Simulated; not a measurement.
## WCl6, a database entry at a rescaled volume

```xyz
7
Lattice="3.0772 5.3298 0.0000 -3.0772 5.3298 0.0000 -3.0772 1.7766 5.6206" Properties=species:S:1:pos:R:3 pbc="T T T"
W     0.0000    0.0000    0.0000
Cl   -2.1694    6.9021    1.3489
Cl    1.2616    5.3298    1.3489
Cl   -2.1694    3.7575    1.3489
Cl   -0.9078    5.5341    4.2717
Cl   -4.3388    7.1064    4.2717
Cl   -0.9078    8.6787    4.2717
```

Single point with r2SCAN, no spin polarisation. Cutoff 500 eV, PAW datasets, 6×6×6 Γ-centred k mesh, fermi-dirac filling (width 0.1 eV).

(1) Is the cell too large or too small?

(2) Metal or insulator? Give the gap.

(3) What is the formation energy?

(4) Which atom feels the largest force, and which way?

(5) Which element gives electrons and which takes them?

(6) What do density and ELF say about some of the short contacts?

(7) What is the character of the valence top and the conduction bottom?

Origin: a database entry at a rescaled volume. Caveats: no spin-orbit coupling, which can shift this gap by tenths of an eV.

Answers

(1) The pressure is 3.2 GPa (compression positive), so with the atoms held at these fractions the cell would first expand; the forces are large, so a full relaxation may end otherwise. The principal stresses 1.7, 3.9, 3.9 GPa differ, so its shape would change too.

(2) The gap is 2.01 eV, indirect (the least direct gap found is 2.07 eV). A semilocal functional usually gives too small a gap.

(3) -1.04 eV an atom against the elements' usual phases (free molecules for gases, crystals otherwise, with no correction for O₂ or N₂), so it is bound against them; other compounds may still compete. Relaxing would lower it.

(4) The largest is on Cl4 (and as large on other atoms): 0.81 eV/Å, components (0.42, -0.68, 0.16). It makes 155° with the line to a nearest neighbour, W1 at 2.26 Å, pointing away from it.

(5) Bader charges in e: W +2.54, Cl -0.42. In the mean W gives up most and Cl takes most.

(6) W–Cl at 2.26 Å: least valence density 0.80 e/Å³ and ELF 0.43 there. Both are smooth PAW fields, read partly inside the augmentation spheres.

(7) Within 0.7 eV of the edges, the states project mainly on Cl p (99 %) below the gap and on W d (59 %) and Cl p (39 %) above it.

The run behind this (7 atoms in its input) took 72 s on one thread (processor not recorded). The program was a development build.
